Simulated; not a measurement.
# CaP2Rh2 (I4/mmm): equation of state with a fit in Python

Where is the equilibrium volume of CaP2Rh2 (I4/mmm), and how stiff is it? Aim: an equation of state with a fit, for CaP2Rh2 (I4/mmm), run from a script.

Program: the Python package of the program. Level of theory: DFT LDA, plane waves, PAW. These are calculated values, not measurements.

## (1) The system

It takes space group I4/mmm (No. 139, tetragonal). Conventional cell: a = 4.016 Å, b = 4.016 Å, c = 9.667 Å, α = 90.00°, β = 90.00°, γ = 90.00°. Around Ca (site symmetry 4/mmm) lie 8 P at 3.05 Å and 8 Rh at 3.14 Å. P (site symmetry 4mm) has 1 P at 2.23 Å and 4 Rh at 2.39 Å and 4 Ca at 3.05 Å as nearest neighbours. Rh (site symmetry -4m2) has 4 P at 2.39 Å as nearest neighbours.

No structure file is read: the coordinates are typed or built in the script.

## (2) The code

run_eos.py reads:

```python
# -*- coding: utf-8 -*-
"""Bulk modulus of CaP2Rh2 from an E(V) curve."""

import warnings

import dft
import numpy as np

vectors0 = np.array([
    [-2.00778, 2.00778, 4.83372],
    [2.00778, -2.00778, 4.83372],
    [2.00778, 2.00778, -4.83372],
])
sites = [
    ("Ca", [0.0, 0.0, 0.0]),
    ("P", [0.61553, 0.61553, 0.0]),
    ("P", [0.38447, 0.38447, 0.0]),
    ("Rh", [0.75, 0.25, 0.5]),
    ("Rh", [0.25, 0.75, 0.5]),
]


def build(cell):
    crystal = dft.Crystal(lattice=dft.Lattice.of(cell))
    for symbol, position in sites:
        crystal = crystal.atom(symbol, position)
    return crystal

warnings.simplefilter("ignore", dft.DeckWarning)

# scale the volume, keep shape and fractions
volumes, energies, pressures = [], [], []
for scale in np.linspace(0.88, 1.12, 7):
    cell = vectors0 * scale ** (1 / 3)
    base = (
        build(cell).calculation()
        .functional("lda")
        .occupations(dft.OccupationsMethod.COLD, width=0.1)
        .basis(500)
        .kpoints(9, 9, 9)
        .stress()
    )
    data = base.run().report
    volumes.append(abs(np.linalg.det(cell)) / len(sites))
    energies.append(data["free_energy_ev"] / len(sites))
    pressures.append(np.trace(data["stress_gpa"]) / 3)
    print(f"V = {volumes[-1]:8.4f} A^3/atom  F = {energies[-1]:.5f} eV/atom  P = {pressures[-1]:8.3f} GPa")

# third-order Birch-Murnaghan: a cubic in V^(-2/3)
x = np.array(volumes) ** (-2 / 3)
poly = np.polynomial.Polynomial.fit(x, energies, 3).convert()
roots = poly.deriv().roots()
x0 = min((r.real for r in roots if abs(r.imag) < 1e-9 and poly.deriv(2)(r.real) > 0), key=lambda r: abs(r - x.mean()))
v0 = x0 ** -1.5
b0 = 4 / 9 * poly.deriv(2)(x0) * v0 ** (-7 / 3) * 160.21766
b1 = 4 + 2 / 3 * x0 * poly.deriv(3)(x0) / poly.deriv(2)(x0)
print(f"V0 = {v0:.4f} A^3/atom, B0 = {b0:.1f} GPa, dB/dP = {b1:.2f}")
```

## (3) The input behind the calls

The package turns the script's settings into the engine's input (first run):

```yaml
crystal:
  lattice:
    - [-1.9240233921227032, 1.9240233921227032, 4.632076398296304]
    - [1.9240233921227032, -1.9240233921227032, 4.632076398296304]
    - [1.9240233921227032, 1.9240233921227032, -4.632076398296304]
  atoms:
    - { symbol: Ca, position: [0.0, 0.0, 0.0] }
    - { symbol: P, position: [0.61553, 0.61553, 0.0] }
    - { symbol: P, position: [0.38447, 0.38447, 0.0] }
    - { symbol: Rh, position: [0.75, 0.25, 0.5] }
    - { symbol: Rh, position: [0.25, 0.75, 0.5] }
basis:
  ecutwfc: 500.0
kpoints:
  mp_grid:
    grid: [9, 9, 9]
hamiltonian:
  xc: lda
scf:
  occupations:
    method: cold
    width: 0.1
output:
  stress: true
```

## (4) The run

On the command line:

```
> python run_eos.py
```

Standard output:

```text
V =  13.7179 A^3/atom  F = -3157.38419 eV/atom  P =   18.247 GPa
V =  14.3414 A^3/atom  F = -3157.43411 eV/atom  P =    7.820 GPa
V =  14.9649 A^3/atom  F = -3157.44791 eV/atom  P =   -0.396 GPa
V =  15.5885 A^3/atom  F = -3157.43331 eV/atom  P =   -6.851 GPa
V =  16.2120 A^3/atom  F = -3157.39640 eV/atom  P =  -11.911 GPa
V =  16.8356 A^3/atom  F = -3157.34202 eV/atom  P =  -15.868 GPa
V =  17.4591 A^3/atom  F = -3157.27403 eV/atom  P =  -18.943 GPa
V0 = 14.9306 A^3/atom, B0 = 176.1 GPa, dB/dP = 4.80
```

Run time: 2.3 min. Hardware: 1 thread of Arm Neoverse N1, shared host; peak memory 0.56 GiB.

## (5) What changed from run to run

The engine's inputs for some of the other runs:

Run 2, against run 1:

```diff
@@ -3,3 +3,3 @@
-    - [-1.9240233921227032, 1.9240233921227032, 4.632076398296304]
-    - [1.9240233921227032, -1.9240233921227032, 4.632076398296304]
-    - [1.9240233921227032, 1.9240233921227032, -4.632076398296304]
+    - [-1.9527443935056945, 1.9527443935056945, 4.701222061070609]
+    - [1.9527443935056945, -1.9527443935056945, 4.701222061070609]
+    - [1.9527443935056945, 1.9527443935056945, -4.701222061070609]
```

Run 3, against run 1:

```diff
@@ -3,3 +3,3 @@
-    - [-1.9240233921227032, 1.9240233921227032, 4.632076398296304]
-    - [1.9240233921227032, -1.9240233921227032, 4.632076398296304]
-    - [1.9240233921227032, 1.9240233921227032, -4.632076398296304]
+    - [-1.9806445114396924, 1.9806445114396924, 4.768391451173072]
+    - [1.9806445114396924, -1.9806445114396924, 4.768391451173072]
+    - [1.9806445114396924, 1.9806445114396924, -4.768391451173072]
```

Run 6, against run 1:

```diff
@@ -3,3 +3,3 @@
-    - [-1.9240233921227032, 1.9240233921227032, 4.632076398296304]
-    - [1.9240233921227032, -1.9240233921227032, 4.632076398296304]
-    - [1.9240233921227032, 1.9240233921227032, -4.632076398296304]
+    - [-2.059953303731123, 2.059953303731123, 4.959326959782049]
+    - [2.059953303731123, -2.059953303731123, 4.959326959782049]
+    - [2.059953303731123, 2.059953303731123, -4.959326959782049]
```

Lines on the test bed's own set-up are left out of the output.

A comment line of the script is reworded here; the code is as run.

## (6) Run by run

One row for each of the 7 runs:

| run | volume (Å³/atom) | energy from run 3 (meV/atom) | pressure (GPa) | SCF cycles | CPU time (s) |
| --- | --- | --- | --- | --- | --- |
| 1 | 13.718 | 63.73 | 18.25 | 7 | 18 |
| 2 | 14.341 | 13.81 | 7.82 | 8 | 19 |
| 3 | 14.965 | 0.00 | -0.40 | 8 | 20 |
| 4 | 15.588 | 14.61 | -6.85 | 8 | 19 |
| 5 | 16.212 | 51.52 | -11.91 | 7 | 20 |
| 6 | 16.836 | 105.89 | -15.87 | 8 | 21 |
| 7 | 17.459 | 173.88 | -18.94 | 7 | 22 |

Energies are free energies F = E - TS of the smeared occupations. 

## (7) Outcome

```
                      quantity            value
                 runs compared                7
               range of energy  173.88 meV/atom
lowest point, volume (Å³/atom)           14.965
      equilibrium volume (fit)    14.93 Å³/atom
            bulk modulus (fit)          176 GPa
```

A third-order Birch-Murnaghan fit through the 7 points has its minimum at 14.93 Å³ an atom, 4.2 % below the typed cell, with a bulk modulus of 176 GPa and dB/dP = 4.8. From that minimum the energy rises by 63.8 meV an atom on the compressed side and 173.9 meV on the expanded side. Caveats:
- Shape and fractional positions are held along the curve, so the bulk modulus is an upper value where they are free to relax.
- Pressure is positive in compression.
- At these settings the cell as given stands under about -7 GPa, so it isn't at this functional's equilibrium volume.
- This cell is a computed structure, which may not be the phase found in nature.
